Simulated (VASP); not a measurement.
Crystal: Th.

```
Th
1.0
     0.00000    2.54215    2.54215
     2.54215    0.00000    2.54215
     2.54215    2.54215    0.00000
Th
1
Cartesian
  0.0000 0.0000 0.0000
```

```yaml
Program: VASP 6.6.1
Task: single point
Functional: PBE
Potentials_or_basis: VASP PAW PBE potentials, release 64 (Th)
Cutoff: 520 eV
k_mesh: 9 × 9 × 9
Occupations: fermi-dirac, width 0.05 eV
Spin: no spin polarisation
```

On this cell: pressure -0.7 GPa; band gap on the k mesh none (metal or under the smearing width).

The same run follows on a disturbed copy (cell strained at random at fixed volume):

```
CELL_PARAMETERS angstrom
0.01835 2.56949 2.51549
2.56860 0.02396 2.50988
2.57671 2.57198 0.01585
ATOMIC_POSITIONS crystal
Th 0.00194 0.00304 0.99013
```

**Question.** What changes?

**Answer.** The energy (extrapolated to zero smearing) moves by +3.2 meV/atom; pressure -0.6 GPa; band gap on the k mesh none (metal or under the smearing width).

Stress tensor (GPa, compression positive):
```
-1.08 -0.52 -0.23
-0.52 -0.96 -0.50
-0.23 -0.50  0.23
```

Caveats: spin-orbit coupling is left out, which moves the levels of the heavy elements.

Of two timed runs behind this (PBE single point), the shorter took 12 s of wall time and the longer 1.7 min, on one MPI rank of AMD EPYC 9R45 (Zen 5). Launch command: `mpirun -np 1 vasp_std > vasp.out`. The hosts were shared with other jobs.
